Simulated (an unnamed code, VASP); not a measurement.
# Cross-check of Sr12Ti8O27 (V_O hop (3.9 A)) between VASP and the unnamed code, part 2 of 2

Wanted: the spread between two codes on one cell, functional and k mesh. The unnamed-code run is a path of several images between two structures; VASP solves one of them, and the two are compared there.

VASP 6.6.1 and the unnamed code.

So far: The starting structure; the unnamed code: path of images, PBEsol.

**3. VASP: single point, PBEsol, pair 1**

Level of this step: VASP Kohn-Sham DFT of a periodic cell, PBEsol, VASP PAW PBE potentials, recommended, no spin polarisation; plane waves and PAW (Sr_sv, Ti_sv, O) (VASP).

The same cell, functional and mesh now go to VASP, with its own data sets.

Lines of VASP's logs that name or quote its potential files are left out.

INCAR

```
SYSTEM = Sr12Ti8O27
PREC     = Accurate       ! precision mode
ENCUT    = 520            ! plane-wave cutoff, eV
EDIFF    = 1E-6           ! SCF threshold, eV
ISMEAR   = 0              ! smearing method
SIGMA    = 0.01           ! smearing width, eV
LREAL    = Auto         
LASPH    = .TRUE.         ! aspherical terms in the spheres
NELM     = 100            ! most SCF steps
ALGO     = Normal         ! electronic algorithm
ISIF     = 2              ! what is computed and relaxed
LWAVE    = .FALSE.        ! write WAVECAR
LCHARG   = .FALSE.        ! write CHGCAR
GGA      = PS             ! functional
NBANDS   = 218            ! bands
NELECT   = 376.0
```

POSCAR

```
Sr12Ti8O27
1.0
    0.0000000000     -7.7715391800      0.0000000000
    7.7715391800      0.0000000000      0.0000000000
   -1.9428848000      1.9428848000     10.1063846800
Sr Ti O
12 8 27
Direct
    0.1638624409      0.1583291741      0.6283694121
    0.2536624882      0.2458332798      0.0015898860
    0.3465117349      0.3409324026      0.3734567919
    0.1676265085      0.6660708849      0.6351328594
    0.2479092755      0.7610266783      0.0034971952
    0.3477852655      0.8505448745      0.3696975841
    0.6405970878      0.1489586991      0.6295125509
    0.7392666123      0.2404461200     -0.0016843808
    0.8416102904      0.3323282925      0.3668155446
    0.6468962083      0.6738882874      0.6309073127
    0.7408704367      0.7648323567     -0.0023219975
    0.8451710770      0.8541860222      0.3693209905
    0.0535961418      0.0591079200      0.1913621004
    0.4416030278      0.4616254451      0.8087516218
    0.0652289837      0.5621336393      0.2196010809
    0.4381694285      0.9614664107      0.8070467589
    0.5529751903      0.0594415528      0.1968085584
    0.9410774316      0.4522556021      0.7733845730
    0.5624686965      0.5568452288      0.1991103707
    0.9428509729      0.9677496443      0.8035413511
    0.2118703256      0.4500376895      0.8387839241
    0.3784549444      0.3938715816      0.6148776439
    0.0048201947      0.0045791871      0.0030955679
    0.0331291716      0.2989260687      0.1847652805
    0.2919665976      0.0313899020      0.1993560570
    0.4693049799      0.1952325020      0.8075728620
    0.0843425315      0.0906352361      0.3833357944
    0.2016309100      0.9379506875      0.8088475017
    0.4040094931      0.9057206612      0.6129517326
   -0.4530483273      0.4950838032     -0.0088372848
    0.0266171519      0.7771051653      0.1735832403
    0.2772530329      0.5299581862      0.1634882356
    0.4667934123      0.6970282421      0.8015077851
    0.1225545677      0.6106103970      0.3957638786
    0.7070118484      0.4353170205      0.7718544511
    0.9472979889      0.4080997808      0.6006210126
    0.4931422409     -0.0029019674      0.0000351263
    0.5270151634      0.2920770183      0.1859039666
    0.7886874486      0.0309073148      0.1916466730
    0.9595851827      0.2134867760      0.8226482826
    0.5965103344      0.0994679969      0.3873062548
    0.7095927366      0.9413963675      0.8140975493
    0.9004034859      0.9073477988      0.6167663509
    0.5297030516      0.7870946639      0.1875160169
    0.8025992867      0.5364964013      0.2012063724
    0.9614260181      0.6911825115      0.8247030233
    0.5806824755      0.5895666872      0.3834337523
```

KPOINTS

```
Automatic mesh
0
G
  1 1 1
  0 0 0
```

PAW data sets: Sr_sv, Ti_sv and O (PBE family, release 64).

Run with:

```sh
mpirun -np 1 vasp_gam > vasp.out
```

Numbers of over 12 decimals in the logs are rounded to 6 here.

The log of the run:

```text
[banner, memory and clock lines left out]
POSCAR found type information on POSCAR SrTiO
[...]
|                                                                             |
|                                                                             |
|     You enforced a specific xc type in the INCAR file but a different       |
|     [... a line on the potential file left out ...]
|     I HOPE YOU KNOW WHAT YOU ARE DOING!                                     |
|                                                                             |

 LDA part: xc-table for (Slater+PW92), standard interpolation
 POSCAR, INCAR and KPOINTS ok, starting setup
[...]
entering main loop
N       E                     dE             d eps       ncg     rms          rms(c)
DAV:   1     0.625425289129E+04    0.62543E+04   -0.21224E+05   436   0.199E+03
DAV:   2     0.788772101290E+03   -0.54655E+04   -0.53018E+04   508   0.583E+02
DAV:   3    -0.352085643334E+03   -0.11409E+04   -0.10958E+04   540   0.244E+02
DAV:   4    -0.460406754114E+03   -0.10832E+03   -0.10766E+03   592   0.796E+01
[...]
DAV:  17    -0.387042329163E+03    0.13555E-04   -0.23581E-04   664   0.581E-02    0.137E-02
DAV:  18    -0.387042330807E+03   -0.16438E-05   -0.21498E-05   560   0.128E-02    0.108E-02
DAV:  19    -0.387042331290E+03   -0.48344E-06   -0.78534E-06   472   0.104E-02
   1 F= -.38704233E+03 E0= -.38704233E+03  d E =-.451120-142
[... lines that VASP prints between these steps are left out ...]
```

Hardware: 1 MPI rank of an x86-64 processor (model not recorded), shared host.

From OUTCAR (step 3):

```text
 POSITION                                       TOTAL-FORCE (eV/Angst)
 -----------------------------------------------------------------------------------
      0.00961     -0.05261      6.35054        -0.024614      0.024067     -0.030367
      1.90741     -1.96826      0.01607        -0.010122     -0.027072      0.000977
      1.92399     -1.96735      3.77430         0.017401     -0.024027     -0.053199
      3.94241     -0.06873      6.41890         0.040103      0.011426     -0.046882
      5.90755     -1.91984      0.03534        -0.009598     -0.034969     -0.001428
      5.89176     -1.98455      3.73631        -0.022828     -0.044896      0.009856
     -0.06543     -3.75535      6.36210         0.071193     -0.070058      0.010795
     -0.07098     -3.80563     10.08936         0.073180     -0.014395     -0.037342
      1.87002     -5.82793      3.70718         0.035734      0.021732     -0.066933
      4.01137     -3.80160      6.37619        -0.103286     -0.054201     -0.024519
      4.00555     -3.81933     10.08292        -0.069703     -0.003893     -0.024091
      5.92079     -5.85073      3.73250        -0.039251      0.024432      0.010460
      0.08756     -0.04473      1.93398        -0.038389      0.029333     -0.017363
      2.01623     -1.86062      8.17356        -0.023171      0.040102      0.000304
[...]
-----------------------------------------------------------------------------------
    total drift:                                0.007682     -0.006128      0.000294

  FREE ENERGIE OF THE ION-ELECTRON SYSTEM (eV)
  ---------------------------------------------------
  free  energy   TOTEN  =      -387.0423312903 eV

  energy  without entropy=     -387.0423312903  energy(sigma->0) =     -387.04233129
```

This run has no spin polarisation, so a moment on Ti, if there is one, isn't seen.

**4. Comparison**

Known differences besides the potentials themselves: fixed occupations in the unnamed code, narrow Gaussian smearing in VASP; the cutoff is 420 eV in the unnamed code and 520 eV in VASP (PREC = Accurate, projectors in real space); the unnamed code makes its cores anew for this functional, VASP keeps those of its PBE data sets. Total energies have different zeros and are not compared.

Forces on 9 of the 47 atoms, those with the largest forces and the largest differences (eV/Å; atoms numbered as in POSCAR):

```tsv
atom	unnamed code x, y, z	VASP x, y, z
Ti15	0.019, -0.020, -0.026	-0.026, 0.024, -0.096
Ti18	0.023, -0.105, 0.043	-0.031, -0.152, 0.123
Ti19	0.015, -0.020, -0.120	-0.026, 0.012, -0.179
O21	-0.047, 0.127, -0.128	-0.041, 0.177, -0.130
O30	-0.008, 0.512, 0.273	-0.003, 0.523, 0.304
O34	0.005, -0.025, -0.015	0.005, -0.021, 0.064
O35	-0.050, -0.015, 0.495	-0.043, 0.051, 0.521
O36	0.036, 0.149, -0.040	0.037, 0.146, -0.111
O45	0.013, -0.033, -0.096	0.020, -0.076, -0.114
```

The forces differ by 28 meV/Å r.m.s., which is 33.6 % of the r.m.s. force of 0.085 eV/Å (both taken over all components). The cell carries a charge of +2 e against a uniform background, so its pressure also hangs on how the neutralising background is counted, and in a defect's cell a gap may be the spacing between its levels.

**5. The unnamed code: path of images, PBEsol**

With cell and atoms fixed, the geometry can't cause a difference; cores, projectors, grids and the points listed under the comparison can.

The unnamed-code run is a path of several images between two structures; VASP solves one of them, and the two are compared there.

This is the run of step 2 again, met here at its other cell.

**6. VASP: single point, PBEsol, pair 2**

The same cell, functional and mesh now go to VASP, with its own data sets.

INCAR

```
SYSTEM = Sr12Ti8O27
  PREC = Accurate
  ENCUT = 520
  EDIFF = 1E-6
  ISMEAR = 0
  SIGMA = 0.01
  LREAL = Auto
  LASPH = .True.
  NELM = 80
  ALGO = Normal
  ISIF = 2
  LWAVE = .False.
  LCHARG = .False.
  GGA = PS
  NELECT = 376.0
  NBANDS = 218
```

POSCAR

```
Sr12Ti8O27
1.0
    0.0000000000     -7.7715391800      0.0000000000
    7.7715391800      0.0000000000      0.0000000000
   -1.9428848000      1.9428848000     10.1063846800
Sr Ti O
12 8 27
Direct
    0.1596905560      0.1572790646      0.6275500291
    0.2579490811      0.2482121425      0.0015283408
    0.3499211321      0.3422653771      0.3700959461
    0.1594738679      0.6693255084      0.6355891056
    0.2519139260      0.7634580240      0.0038071973
    0.3463815366      0.8530663655      0.3677756307
    0.6473434023      0.1589115856      0.6307875864
    0.7380214060      0.2467146119     -0.0036696604
    0.8336044994      0.3393362585      0.3631074926
    0.6481022529      0.6683749423      0.6277510901
    0.7444038541      0.7605994875     -0.0047672834
    0.8391665824      0.8538155467      0.3697517083
    0.0514335856      0.0631630510      0.1919028477
    0.4392095287      0.4604629762      0.8065928874
    0.0590634857      0.5629926185      0.2186342664
    0.4407116876      0.9608692659      0.8031501132
    0.5552868873      0.0573063830      0.1941163989
    0.9372452691      0.4533537371      0.7796403214
    0.5567258882      0.5579362019      0.1921333950
    0.9442285255      0.9661756580      0.8054738918
    0.2008303544      0.4434910367      0.8167251951
    0.4047713028      0.3920549029      0.6163623489
   -0.0020988103      0.0021851544     -0.0003752084
    0.0261924172      0.2992886406      0.1775382649
    0.2884301354      0.0362803418      0.1945463251
    0.4675480740      0.1953511576      0.8076578577
    0.0851111445      0.1005249508      0.3830436029
    0.2063533358      0.9340070051      0.8095297437
    0.4000922377      0.9022169661      0.6116927265
   -0.5021030591      0.4921420731     -0.0013292587
    0.0314153416      0.7807568639      0.1760488104
    0.2746491673      0.5290021281      0.1724208068
    0.4693793426      0.6935792031      0.8042190415
    0.1032833293      0.6026039800      0.3957509165
    0.7208593642      0.4418875994      0.8247971222
    0.8937689000      0.4072035090      0.6023764375
    0.4986194397     -0.0032516710     -0.0001953221
    0.5295877266      0.2918680218      0.1922773634
    0.7902415080      0.0282093207      0.1918682161
    0.9667728413      0.2083396837      0.8184849738
    0.5955702227      0.0941746935      0.3876011179
    0.7073892739      0.9370652697      0.8053912707
    0.9105611942      0.9028300358      0.6162506373
    0.5241666275      0.7912493703      0.1920054561
    0.7943601156      0.5374173204      0.1808783317
    0.9659212864      0.6916781859      0.8250582443
    0.5901905880      0.5893957648      0.3816367694
```

KPOINTS

```
regular mesh
0
Gamma
  1 1 1
  0 0 0
```

Run with:

```sh
mpirun -np 1 vasp_gam > vasp.out
```

The log of the run:

```text
[banner, memory and clock lines left out]
POSCAR found type information on POSCAR SrTiO
[...]
[... a notice as in an earlier step ...]

 LDA part: xc-table for (Slater+PW92), standard interpolation
 POSCAR, INCAR and KPOINTS ok, starting setup
[...]
entering main loop
N       E                     dE             d eps       ncg     rms          rms(c)
DAV:   1     0.631230839912E+04    0.63123E+04   -0.21167E+05   436   0.199E+03
DAV:   2     0.861313857445E+03   -0.54510E+04   -0.52660E+04   508   0.583E+02
DAV:   3    -0.331306996262E+03   -0.11926E+04   -0.11419E+04   548   0.244E+02
DAV:   4    -0.460938401440E+03   -0.12963E+03   -0.12918E+03   608   0.826E+01
[...]
DAV:  17    -0.387451913860E+03    0.13672E-04   -0.21457E-04   632   0.520E-02    0.118E-02
DAV:  18    -0.387451914953E+03   -0.10924E-05   -0.15257E-05   560   0.114E-02    0.887E-03
DAV:  19    -0.387451914802E+03    0.15061E-06   -0.38553E-06   400   0.676E-03
   1 F= -.38745191E+03 E0= -.38745191E+03  d E =-.523068-103
[... lines that VASP prints between these steps are left out ...]
```

From OUTCAR (step 6):

```text
 POSITION                                       TOTAL-FORCE (eV/Angst)
 -----------------------------------------------------------------------------------
      0.00304     -0.02178      6.34226        -0.001300      0.003987      0.007390
      1.92602     -2.00169      0.01545        -0.011866      0.020232     -0.014593
      1.94087     -2.00037      3.74033        -0.004168      0.019493      0.015033
      3.96681     -0.00448      6.42351        -0.027220     -0.002111     -0.017825
      5.92585     -1.95036      0.03848        -0.021345     -0.000709     -0.004227
      5.91509     -1.97737      3.71688        -0.020359      0.022016      0.023411
      0.00944     -3.80531      6.37498        -0.002378     -0.019729     -0.006016
     -0.01840     -3.79981     10.06930        -0.006754     -0.010557      0.006661
      1.93169     -5.77291      3.66970         0.001564     -0.001244      0.005825
      3.97465     -3.81710      6.34429        -0.018926     -0.023361     -0.025549
      3.97741     -3.85154     10.05820        -0.017019      0.001156      0.001375
      5.91708     -5.80323      3.73685        -0.029954     -0.006473      0.018549
      0.11803     -0.02687      1.93944        -0.031829      0.032007     -0.017154
      2.01139     -1.84622      8.15174        -0.056910     -0.035936      0.015663
[...]
-----------------------------------------------------------------------------------
    total drift:                                0.004217     -0.002020      0.007080

  FREE ENERGIE OF THE ION-ELECTRON SYSTEM (eV)
  ---------------------------------------------------
  free  energy   TOTEN  =      -387.4519148020 eV

  energy  without entropy=     -387.4519148020  energy(sigma->0) =     -387.45191480
```

The run ends at a pressure of -1.77 GPa, with forces up to 0.10 eV/Å.

**7. Side by side**

Forces on 7 of the 47 atoms, those with the largest forces and the largest differences (eV/Å; atoms numbered as in POSCAR):

```tsv
atom	unnamed code x, y, z	VASP x, y, z
Ti14	-0.009, -0.004, 0.000	-0.057, -0.036, 0.016
Ti15	0.001, 0.002, -0.003	-0.054, 0.050, -0.074
Ti18	0.003, 0.004, 0.004	-0.041, -0.040, 0.071
Ti19	-0.006, 0.003, -0.006	-0.051, 0.042, -0.027
O34	-0.002, 0.007, 0.002	-0.006, 0.009, 0.076
O36	-0.003, -0.004, -0.004	-0.004, -0.007, -0.078
O46	0.012, -0.004, 0.005	0.071, -0.002, 0.015
```

The forces differ by 27 meV/Å r.m.s., where the r.m.s. force is 0.004 eV/Å in the unnamed code and 0.028 eV/Å in VASP: the atoms lie near their places of rest in the unnamed code, so a percentage would say little (all taken over all components). The cell carries a charge of +2 e against a uniform background, so its pressure also hangs on how the neutralising background is counted, and in a defect's cell a gap may be the spacing between its levels.

**8. Outcome**

| Property | Result |
| --- | --- |
| r.m.s. force difference (single point, PBEsol, pair 1) | 28 meV/Å |
| r.m.s. force difference (single point, PBEsol, pair 2) | 27 meV/Å |

What this shows: The r.m.s. force difference is 28 meV/Å (single point, PBEsol, pair 1), beyond the 12 meV/Å picked in this series as the mark of a large difference. What causes the difference of the single point, PBEsol, pair 1 pair stays open here. What causes the difference of the single point, PBEsol, pair 2 pair stays open here. Such differences can come from data sets, numerical settings and the points named under the comparisons, not from the functional's error against experiment.

[Lines on the potential files, build, host, timing and source positions are cut from VASP's logs without a mark.]

[Logs are printed without paths, hosts, clocks, repeated set-up lines and the standing remarks that a program may print on its own settings, such as how far it seeks lower states.]

[Hosts, paths, dates, database ids (printed as entryN), source tags and the programs' standing remarks are cut or masked in the printed files.]

[VASP runs that did not converge can be left out without a line of their own.]
